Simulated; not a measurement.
## Calculated gradients around a point defect for TeF4 with sulfur replacing F

Defect: sulfur replacing F, cell charge -1, 40 atoms; a supercell of TeF4 (space group P2_12_12_1) built from a Materials Project structure (computed, not necessarily an observed phase), with the ions relaxed around the defect (PBE).

```xyz
40
Lattice="0.0000 6.1910 9.3171 5.2724 0.0000 9.3171 5.2724 6.1910 0.0000" Properties=species:S:1:pos:R:3 pbc="T T T"
Te    6.2414    6.1919   15.0654
Te    5.9453    6.1346    5.7153
Te    1.8450    6.1923   10.4467
Te    6.8951    6.2157   10.4792
Te    3.4406    3.1114    3.5279
Te    8.7961    9.2828   12.8936
Te    4.4098    2.9249    8.1412
Te    4.4851    9.4322    8.1636
F     3.7189    1.2591    8.8441
F     3.5199    7.9197    8.8149
S     4.9899    5.4907    9.5694
F     5.5833   11.4386    9.6924
F     2.7727    3.7449    8.7430
F     8.3057    4.2593    8.9171
F     7.3898    4.0826   11.6325
F     7.5478   10.5690   11.5325
F     5.9979    6.3858    2.6373
F     6.1770    6.4782   12.2699
F     2.0016    5.8880    7.3127
F     7.0867    5.8245    7.1710
F     3.3770    2.4910    6.6089
F     8.6519    9.2725   15.9587
F     2.1671    0.8882    4.9661
F     7.8919    7.0406   14.4792
F     5.6126    7.9576    7.0591
F     5.8963    7.9637   16.2561
F     4.5179    9.4884   11.3087
F     4.7017    3.4001   11.4638
F     5.0829    8.5360   13.6055
F     5.0499    8.4392    4.4210
F     1.6710    4.4515    5.2402
F     6.7258    4.5633    4.9542
F     3.0849    7.3801   11.6984
F     8.6087    7.5768   11.8362
F     4.1028    4.8650    3.9896
F     4.2712    4.7991   13.5555
F     4.7304    4.6393    6.7483
F    10.1393   11.3125   16.3057
F     1.0150    1.6657    0.5484
F     6.4500    8.0815   10.1118
```

Atom numbers follow the list; atoms alike are taken as one site, whose name carries the number of the first.

The defect sits at fractional position (0.4838, 0.5433, 0.4031).

Computed with an electronic-structure code: DFT, PBE, plane waves and PAW, scalar-relativistic, 420 eV cutoff, Γ-centred 3×3×3 k-points, Fermi–Dirac smearing 0.01 eV, cell charge -1.

V_zz is the principal component of the electric field gradient with the largest magnitude, η = (V_xx − V_yy)/V_zz and C_Q = eQV_zz/h.

Moments used: Q(33S) = -69.40 mb. A dash for C_Q marks nuclei without such a moment.

Question: List the sites by distance from the defect with their parameters.

Answer: The run is not spin-polarised.

```json
{"site": "S", "atoms alike": "1", "distance (Å)": "0.00", "V_zz (10²¹ V/m²)": "16.28", "η": "0.02", "C_Q (MHz)": "-27.3"}
{"site": "Te4", "atoms alike": "1", "distance (Å)": "2.23", "V_zz (10²¹ V/m²)": "-64.9", "η": "0.19", "C_Q (MHz)": "–"}
{"site": "F28", "atoms alike": "1", "distance (Å)": "2.84", "V_zz (10²¹ V/m²)": "18.70", "η": "0.12", "C_Q (MHz)": "–"}
{"site": "F10", "atoms alike": "1", "distance (Å)": "2.94", "V_zz (10²¹ V/m²)": "16.40", "η": "0.11", "C_Q (MHz)": "–"}
{"site": "F13", "atoms alike": "1", "distance (Å)": "2.94", "V_zz (10²¹ V/m²)": "15.53", "η": "0.02", "C_Q (MHz)": "–"}
{"site": "F37", "atoms alike": "1", "distance (Å)": "2.96", "V_zz (10²¹ V/m²)": "14.31", "η": "0.15", "C_Q (MHz)": "–"}
{"site": "Te1", "atoms alike": "1", "distance (Å)": "5.59", "V_zz (10²¹ V/m²)": "-36.3", "η": "0.08", "C_Q (MHz)": "–"}
{"site": "F38", "atoms alike": "1", "distance (Å)": "5.77", "V_zz (10²¹ V/m²)": "14.00", "η": "0.36", "C_Q (MHz)": "–"}
```

The nearest sites are listed, then the nearest (where missing) and the farthest of each element: 8 of 40 sites, with |V_zz| up to 40.6 on the others.

In the pure host the sites of F and Te aren't cubic and carry a gradient already, which isn't given here, so their values aren't the defect's effect alone.

The impurity has 1 Te at 2.23 Å. It stands 0.6 Å off the host's site.

The defect repeats with the cell of 40 atoms, so it feels its images. Te1 and F38 lie about as near to a second image as to the first, so V_zz and η there (zeros too) aren't those beside a lone defect. A uniform background compensates the cell's charge. Without spin–orbit coupling the gradients at and beside Te can be off by some per cent, at some sites by more.

The relaxation (12 steps) took 16 min of wall time (60 min of CPU time) and 3.9 GiB at its peak, on 4 threads of Intel Xeon Processor @ 2.70GHz (x86_64; 62 cores open to the job, memory cap 8.0 GiB, no GPU), a shared host with a load of 0.9 a core.
